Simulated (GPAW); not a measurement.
Runs of GPAW 26.7.0 on ZnS (Wurtzite-2H). It takes space group P6_3mc (No. 186, hexagonal). Conventional cell: a = 3.811 Å, b = 3.811 Å, c = 6.234 Å, α = 90.00°, β = 90.00°, γ = 120.00°. Zn (site symmetry 3m) is surrounded by 4 S at 2.31 to 2.40 Å. S (site symmetry 3m) has 4 Zn at 2.31 to 2.40 Å as nearest neighbours. 

```csv
task,level,potentials or basis,cell,cutoff (eV),eigensolver,maxiter,optimizer,fmax,max steps,grid spacing,other keys,gap on the mesh (eV),pressure (GPa),relaxed volume (Å³/atom),largest force (eV/Å)
relaxation of cell and atoms,revTPSS,"GPAW PAW data sets (gpaw-data 1.2.1), pw",relaxed,600,davidson,150,BFGS,0.02 eV/Å,60,-,-,2.24,-0.1,(c),0.02
band structure,PBE,"GPAW PAW data sets (gpaw-data 1.2.1), pw",as given,600,-,150,-,-,-,-,-,2.24,2.4,-,0.33
single point,PBE,"GPAW PAW data sets (gpaw-data 1.2.1), pw",as given,600,-,80,-,-,-,-,"several, not listed",2.24,2.4,-,0.33
band structure,PBE,"GPAW PAW data sets (gpaw-data 1.2.1), lcao:dzp",as given,-,-,150,-,-,-,0.16 Å,-,2.24,-,-,(a)
relaxation of cell and atoms,BP86+D3(BJ),"PAW data sets generated in the run's folder for this functional, pw",relaxed,600,-,150,BFGS,0.05 eV/Å,40,-,-,2.38,0.1,18.68,0.04
relaxation of cell and atoms,r4SCAN,"GPAW PAW data sets (gpaw-data 1.2.1), pw",relaxed,600,-,150,BFGS,0.02 eV/Å,60,-,-,2.78,0.0,19.34,0.01
relaxation of cell and atoms,WC,"PAW data sets generated in the run's folder for this functional, pw",relaxed,600,-,150,BFGS,0.05 eV/Å,40,-,-,(b),0.1,19.18,-
```

Alike in all rows: no spin polarisation; k mesh 6 × 6 × 3; smearing fermi-dirac 0.05 eV.

Problem. Fill in the values left out.

Solution. (a) 0.34; (b) 2.14; (c) 19.92.

Caveats: the real-space grid changes only in steps as the cell moves (some runs); the PAW data sets were made with another functional, which shifts forces and pressure a little (some runs); the real-space grid adds noise to forces (some runs); the basis of atomic orbitals isn't converged, which shifts pressures, moduli and gaps (some runs).

Wall-clock times with 4 atoms in the input: PBE single point, 26 s; PBE band structure (2 runs), 1.8 to 2.6 min each; BP86+D3(BJ) cell relaxation, 2.6 min; WC cell relaxation, 3.2 min; revTPSS cell relaxation, 17 min; r4SCAN cell relaxation, 33 min. They ran on one thread of Arm Neoverse V1 or Arm Neoverse V2. This isn't a like-for-like benchmark. The hosts were shared, so the times are rough.
